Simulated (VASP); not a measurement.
**LiTiTe2 under changes of volume**

One of the cells (24.331 Å³/atom); the others are scaled copies at fixed shape and fractional positions:

```
Te Ti Li
1.0
     4.02865    0.00000    0.00000
    -2.01433    3.48891    0.00000
     0.00000    0.00000    6.92410
Te Ti Li
2 1 1
Direct
  0.66667 0.33333 0.76136
  0.33333 0.66667 0.23864
  0.00000 0.00000 0.00000
  0.00000 0.00000 0.50000
```

The cell comes from a database or a generator and needn't be the stable form of this composition.

* Program: VASP 6.6.1
* Functional: PBE
* Potentials or basis: VASP PAW PBE potentials, release 64 (Te, Ti_sv, Li_sv)
* Cutoff: 520 eV
* k mesh: 8 × 8 × 4
* Occupations: fermi-dirac, width 0.05 eV
* Spin: no spin polarisation

```tsv
volume (Å³/atom)	energy over the lowest point (meV/atom)	largest force (eV/Å)
22.422	?	?
22.899	2.41	0.296
23.376	0.00	0.164
24.331	5.12	0.071
24.808	12.00	0.175
25.285	21.37	0.272
```

What does the run at 22.422 Å³/atom give?

Energy over the lowest point 8.64 meV/atom; largest force 0.438 eV/Å.

Worked out: A Birch-Murnaghan fit of order 3 (a polynomial in V^(-2/3)) to the other rows has its minimum at 23.47 Å³/atom with B0 = V·E''(V) = 55 GPa and B' = 4.2 at fixed shape and positions, which overstates the stiffness. It gives 8.63 meV/atom at 22.422 Å³/atom, against the run's 8.64.

Energies are extrapolated to zero smearing.

Caveats: the cutoff is under 1.25 times the usual one of these potentials, so pressure, stress and relaxed cells hold a basis-set (Pulay) error.

Run times: 6 timed runs behind this (PBE equation of state; inputs of 4 atoms) took 44 to 51 s of wall time each (median 48 s), on one MPI rank of AMD EPYC 9R45 (Zen 5). Launch command: `mpirun -np 1 vasp_std > vasp.out`. The hosts were shared, so the times are rough.
